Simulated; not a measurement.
# Br on a F site in ZnF2

These are results of an electronic-structure code, DFT PBE, scalar-relativistic, plane waves, PAW, not measurements. Settings: 420 eV cutoff, 2×2×2 k-mesh, shifted by half a step, Gaussian smearing of 0.01 eV, collinear spin in charge +1, -1 alone.

Host crystal, relaxed:

```
Zn F
1.0
     4.79987    0.00000    0.00000
     0.00000    4.79987    0.00000
     0.00000    0.00000    3.17548
Zn F
2 4
Direct
  0.50000 0.50000 0.50000
  0.00000 0.00000 0.00000
  0.69562 0.69562 0.00000
  0.80438 0.19562 0.50000
  0.30438 0.30438 0.00000
  0.19562 0.80438 0.50000
```

Supercell of 48 atoms, rows in host cell vectors: -1 1 2; 1 1 -2; -1 -1 -2. Atoms relax at the host's cell, keeping the symmetry that the supercell leaves at the site. The cell is small, so energies carry finite-size errors of tenths of an eV. The host's Kohn–Sham gap is 3.52 eV. Atoms are taken from and returned to the elements' standard states. Charged cells are corrected for image charges with the computed static dielectric tensor (mean 8.6) and aligned with the host's potential at far atoms (alignment terms reach 0.48 eV; the program doubts the alignment in some charges, where it is up to 0.28 eV). No band-filling term is added, and the Fermi level counts from the host's valence band top.

Defect: Br on a F site set at (0.696, 0.696, 0.000) of the host cell. Before relaxation its nearest neighbours are 3 Zn at 2.07 Å.

```json
{"charge": "+1", "E_f at the valence band top (eV)": "3.41", "over the neutral state (eV)": "-0.16", "moment (μB)": "1.00", "largest move (Å)": "0.41", "atoms near the site": "1 Zn at 2.40 Å, 2 Zn at 2.41 Å, 1 F at 2.81 Å, 4 F at 2.95 Å"}
{"charge": "0", "E_f at the valence band top (eV)": "3.57", "over the neutral state (eV)": "0.00", "moment (μB)": "0.00", "largest move (Å)": "0.38", "atoms near the site": "1 Zn at 2.35 Å, 2 Zn at 2.36 Å, 1 F at 2.87 Å"}
{"charge": "-1", "E_f at the valence band top (eV)": "8.01", "over the neutral state (eV)": "4.44", "moment (μB)": "0.46", "largest move (Å)": "0.39", "atoms near the site": "1 Zn at 2.35 Å, 2 Zn at 2.38 Å, 1 F at 2.88 Å"}
```

Among the charges computed the stable one is +1 at the valence band top, changing to 0 at 0.16 eV. In charge -1 the extra carrier would gain by moving to a band edge of the host, so it isn't bound in the gap. In charge -1 the cell has partly filled bands: a level of the defect may be part filled, the carrier may sit in the host's bands, or levels may cross between the k points, so transitions that involve it are doubtful. Fractional moments come from partly filled bands of the small cell.

Cost: 7 of the runs behind this (inputs of 2 to 48 atoms) took 3.8 s to 6.3 min of wall time each (median 11 s), on 1 to 4 threads of Arm Neoverse V2 (where recorded). Of these: PBE single point, 8.9 s on 4 threads; PBE relaxation (3 runs), 2.7 to 6.3 min each on 4 threads. Launch command of the longest: `dft run input.yaml --threads 4 --pin off --max-ram 6144MiB --backend cpu --events-out ev --progress --plain --runs-dir out`. The times give a sense of scale, and aren't a controlled comparison. Some machines were shared, so the times are rough. The program was a development build.
